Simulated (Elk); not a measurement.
**Compton profiles of BaAlGeH (P3m1)**

```xyz
4
Lattice="4.3448 0.0000 0.0000 -2.1724 3.7627 0.0000 0.0000 0.0000 5.2161" Properties=species:S:1:pos:R:3 pbc="T T T"
Ba    0.0000    0.0000    0.0000
Al    2.1724    1.2542    2.8141
Ge    0.0000    2.5085    2.3738
H     2.1724    1.2542    4.5395
```

Level of theory, where no other is named: LDA, all-electron APW+lo in Elk 11.2.3 with local patches, scalar-relativistic. k mesh 6×6×6, Fermi-Dirac smearing of 0.027 eV, RKmax 7.5. Cell and positions are as listed in the database, not relaxed.

The momentum density of the 44 electrons in bands (cores left out) is summed up to 8 bohr⁻¹ and integrated over planes: J(p) = ∬ ρ(p) d²p⊥, in electrons a cell per bohr⁻¹, impulse approximation, no correlation correction.

Question: What are the directional profiles (Cartesian directions)?

Answer: 

```csv
p (bohr⁻¹),J[x],J[y],J[z]
0.00,15.130,15.166,14.907
0.25,14.400,14.324,14.429
0.50,12.067,12.132,12.253
0.75,8.720,8.631,8.466
1.00,5.650,5.706,5.738
1.25,4.497,4.500,4.527
1.50,3.907,3.909,3.924
1.75,3.524,3.531,3.521
2.00,3.214,3.211,3.203
2.25,2.913,2.903,2.905
2.50,2.601,2.600,2.601
2.75,2.297,2.298,2.298
3.00,1.998,2.001,1.997
3.25,1.708,1.713,1.713
3.50,1.448,1.447,1.450
3.75,1.216,1.212,1.215
4.00,1.010,1.010,1.010
```

Question: How many electrons have |p| along the first direction under 4 bohr⁻¹, and how large is the anisotropy?

Answer: Twice the area under J[x] is 39.11 (the cutoff trims the planes, and the coarse grid in p adds an error of a per cent or so) of 44; the rest lies at higher momentum, in the tails that orthogonality to the cores and any tightly bound shells give, or beyond the cutoff. Against J[x], the largest difference is J[z] − J[x] near p = 0.75, -0.254, or -1.7 % of J(0).

Keep in mind: this read-out of Elk was held against a second program or published values on a few crystals only; momentum cutoff trims the tails of tight shells.

The Elk run behind this (4 atoms in its input, one SCF iteration) took 7.5 min (wall time) on 2 threads of Arm Neoverse N1. Command: `OMP_NUM_THREADS=2 elk`. The host was shared with other jobs.
